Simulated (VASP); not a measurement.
**Ti3Pt: relaxation of cell and atoms with PBE**

Crystal: Ti3Pt.

```
CELL_PARAMETERS angstrom
5.02112 0.00000 0.00000
0.00000 5.02112 0.00000
0.00000 0.00000 5.02112
ATOMIC_POSITIONS crystal
Ti 0.25000 0.00000 0.50000
Ti 0.50000 0.75000 0.00000
Ti 0.75000 0.00000 0.50000
Ti 0.50000 0.25000 0.00000
Ti 0.00000 0.50000 0.75000
Ti 0.00000 0.50000 0.25000
Pt 0.00000 0.00000 0.00000
Pt 0.50000 0.50000 0.50000
```

| Property | Result |
| --- | --- |
| Program | VASP 6.6.1 |
| Task | relaxation of cell and atoms |
| Functional | PBE |
| Potentials or basis | VASP PAW PBE potentials, release 64 (Ti, Pt) |
| Cutoff | 300 eV |
| k mesh | 4 × 4 × 4 |
| Occupations | methfessel-paxton, width 0.1 eV |
| Spin | no spin polarisation |
| Further INCAR settings | ALGO = Normal; EDIFF = 1e-07; IBRION = 2; EDIFFG = -0.005; NSW = 90; ISIF = 3 |

```
Pressure after relaxing : 0.0 GPa
Band gap on the k mesh  : none (metal or under the smearing width)
```

Final structure:
```
Ti Pt
1.0
     5.02112    0.00000    0.00000
     0.00000    5.02112    0.00000
     0.00000    0.00000    5.02112
Ti Pt
6 2
Direct
  0.25000 0.00000 0.50000
  0.50000 0.75000 0.00000
  0.75000 0.00000 0.50000
  0.50000 0.25000 0.00000
  0.00000 0.50000 0.75000
  0.00000 0.50000 0.25000
  0.00000 0.00000 0.00000
  0.50000 0.50000 0.50000
```

Levels at points of the mesh, in eV from the Fermi level:
```csv
k point,band 18,band 19,band 20,band 21,band 22,band 23,band 24,band 25,band 26,band 27
"(0.00, 0.00, 0.00)",-0.90,-0.86,-0.78,-0.78,-0.78,-0.37,-0.37,-0.32,1.03,1.03
"(0.50, 0.00, 0.00)",-1.00,-0.55,-0.55,0.15,0.15,0.26,0.26,0.83,0.83,1.03
"(0.50, 0.50, 0.00)",-0.39,-0.37,-0.33,-0.18,0.12,0.12,1.00,1.00,1.08,1.60
"(0.50, 0.50, 0.50)",-1.09,0.01,0.01,0.01,0.01,0.01,0.01,1.60,1.60,1.60
```

It took 15 s on 2 MPI ranks on Intel(R) Xeon(R) Platinum 8488C (Sapphire Rapids), on a shared host, peak memory 0.14 GiB a rank.

Caveat: the relaxation stopped at its first step, so nothing moved. The run has no spin-orbit coupling, so splittings on Pt are missing.
